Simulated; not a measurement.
The system is CuO.

```
CELL_PARAMETERS angstrom
1.99097 -2.15355 0.00000
1.99097 2.15355 0.00000
0.00000 0.00000 5.15593
ATOMIC_POSITIONS crystal
Cu 0.50000 0.00000 0.00000
Cu 0.00000 0.50000 0.50000
O 0.50000 0.50000 0.25000
O 0.50000 0.50000 0.75000
```

Measurements of this composition are mostly on another form, of space group No. 15.

Base run:

* Program: an electronic-structure code
* Functional: PBEsol
* Potentials or basis: all-electron PAW datasets made for the crystal
* Cutoff: 480 eV
* Density cutoff: 1920 eV
* k mesh: 9 × 9 × 5
* Occupations: fermi-dirac, width 0.05 eV
* Spin: no spin polarisation

Its results: pressure -6.0 GPa.

Q: The run is repeated on the same cell with these changes: functional from PBEsol to LDA; potentials or basis from all-electron PAW datasets made for the crystal to all-electron LAPW, scalar-relativistic; cutoff from 480 eV to 405 eV; density cutoff from 1920 eV to 1622 eV. What comes out?

A: Pressure -12.0 GPa.

Caveats: the run has no spin polarisation.

Not every run made on this cell is shown here.

Time and hardware: of two timed runs behind this (inputs of 4 atoms), the shorter took 6 s of wall time and the longer 30 s, on 2 threads of AMD EPYC 9R45 (Zen 5) or Arm Neoverse V2. Among them: LDA band structure, 30 s. The hosts were shared with other jobs. The program was a development build.
